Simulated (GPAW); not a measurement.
Write an ASE script for GPAW 26.7.0 that does the following.

* Task: relaxation of cell and atoms
* Functional: PBEsol
* Potentials or basis: PAW data sets generated in the run's folder for this functional
* Cutoff: 600 eV
* Basis: pw
* k mesh: 6 × 6 × 6
* Occupations: fermi-dirac, width 0.05 eV
* Spin: collinear spin, ferromagnetic start
* Starting moments: [1.0, 1.0, 1.0, 0.0] μB
* Target pressure: 20 GPa
* Maxiter: 150
* Optimizer: BFGS
* Fmax: 0.02 eV/Å
* Max steps: 60
* Target pressure: 20 GPa
* Convergence: density=1e-05 forces=0.0001

Crystal: AlNi3.

```
CELL_PARAMETERS angstrom
0.00000 2.80189 2.80189
2.80189 0.00000 2.80189
2.80189 2.80189 0.00000
ATOMIC_POSITIONS crystal
Ni 0.75000 0.75000 0.75000
Ni 0.00000 0.00000 0.00000
Ni 0.25000 0.25000 0.25000
Al 0.50000 0.50000 0.50000
```

The cell comes from a database or a generator and needn't be the stable form of this composition.

The input as run:

run.py

```python
from ase import Atoms
from ase.filters import FrechetCellFilter
from ase.io import write
from ase.optimize import BFGS
from ase.units import GPa
from gpaw import GPAW, PW, setup_paths

setup_paths.insert(0, '.')

atoms = Atoms(['Ni', 'Ni', 'Ni', 'Al'],
              cell=[[0.0, 2.8018887551, 2.8018887551],
                    [2.8018887551, 0.0, 2.8018887551],
                    [2.8018887551, 2.8018887551, 0.0]],
              scaled_positions=[[0.75, 0.75, 0.75],
                                [0.0, 0.0, 0.0],
                                [0.25, 0.25, 0.25],
                                [0.5, 0.5, 0.5]],
              pbc=True)
atoms.set_initial_magnetic_moments([1.0, 1.0, 1.0, 0.0])

calc = GPAW(mode=PW(600),
            xc='PBEsol',
            kpts={'size': (6, 6, 6), 'gamma': True},
            occupations={'name': 'fermi-dirac', 'width': 0.05},
            nbands=45,
            convergence={'density': 1e-05, 'forces': 0.0001},
            maxiter=150,
            txt='gpaw.txt')
atoms.calc = calc
opt = BFGS(FrechetCellFilter(atoms, scalar_pressure=20 * GPa), trajectory='relax.traj', logfile='-')
done = opt.run(fmax=0.02, steps=60)
calc.write('gs.gpw')
write('result.traj', atoms)
print('Converged:', done)
print('Cell:', atoms.cell.cellpar().round(4))
print('Volume:', round(atoms.get_volume(), 4))
print(atoms.get_scaled_positions().round(5))
```

Potentials or basis: PAW data sets generated in the run's folder for this functional, pw.

Command:

```console
$ gpaw-setup -f PBEsol Al Ni
$ OMP_NUM_THREADS=1 python run.py
```

It gave:

```json
{
  "Relaxed volume": "10.21 Å³/atom",
  "Relaxed cell": "a = 3.865 Å, b = 3.865 Å, c = 3.865 Å, α = 60.00°, β = 60.00°, γ = 60.00°",
  "Space group after relaxing (to 0.05 Å)": "Fm-3m (No. 225)",
  "Energy change on relaxing (the enthalpy is what falls)": "+49.4 meV/atom",
  "Ionic steps": "4",
  "Pressure after relaxing": "19.9 GPa",
  "Band gap on the k mesh": "none (metal or under the smearing width)",
  "Net moment": "0.00 μB per cell"
}
```

Caveat: each step starts from the last one's moments, so a moment once lost doesn't come back; the stock nickel data set gives pressures a few GPa off other programs; the real-space grid changes only in steps as the cell moves.

Run time: 4.6 min on 1 thread of Arm Neoverse V1 (shared host), peak memory 0.28 GiB.
